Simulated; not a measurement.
## Sensitivity of the gradients in K2CaC2O6 to the input

Cell: a structure deposited in the COD, ions relaxed with PBE at fixed cell.

Space group R-3m:H (No. 166); a = 5.3822, c = 18.1560 Å, γ = 120.00°.

```
site  Wyckoff  site symmetry       x       y       z
   K       6c             3m  0.0000  0.0000  0.2094
  Ca       3a            -3m  0.0000  0.0000  0.0000
   C       6c             3m  0.0000  0.0000  0.5879
   O      18h             .m  0.1390  0.8610  0.5873
```

One atom of each set is listed; the run and its k-mesh use a cell of 11 atoms with edges of 6.80, 6.80, 6.80 Å.

Reference run. Level of theory: DFT, PBE, plane waves and PAW, scalar-relativistic, 420 eV cutoff, Γ-centred 5×5×5 k-points, Fermi–Dirac smearing 0.02 eV.

Task: The input is changed as follows: `total_charge`: not typed → 6; `scf.max_iter`: not typed → 60. What happens to V_zz (10²¹ V/m²) and η?

Result: 

```tsv
site	V_zz reference	η reference	V_zz changed	η changed
K	2.20	0.00	0.21	0.00
Ca	-0.15	0.00	-0.66	0.00
C	2.60	0.00	2.60	0.00
O	12.03	0.98	7.25	0.41
```

The largest change of V_zz along a kept axis is on K, from 2.20 to 0.21. The whole tensor moves most on O, by 19.18 along its most changed direction. In per cent, |V_zz| changes by -90 on K, 0 on C (all sites that start above 2, bar those whose gradient vanishes or changes sign or whose main axis turns by over 40°). On O the largest principal value lies along another axis in the second run, so the two V_zz can't be compared directly. The changed cell holds a charge of +6 on a uniform background, so it isn't the neutral crystal. At these positions, which the reference run relaxed to, the changed run has forces up to 2.2 eV/Å, so its atoms aren't at their own equilibrium. The gap no longer holds the Fermi energy in the changed run, so its gradients also hang on the k-mesh and the smearing. The changed input holds a charge that the system can't hold, so its numbers aren't properties of the crystal.

Time and hardware: of two timed runs behind this (inputs of 11 atoms), the shorter took 7.7 s of wall time and the longer 17 s, on one thread of Intel Xeon 6975P-C (Granite Rapids). Launch command: `dft run input.yaml --threads 1 --pin off --max-ram 3072MiB --backend cpu --events-out ev --progress --plain --runs-dir out`. The hosts were shared with other jobs. The program was a development build.
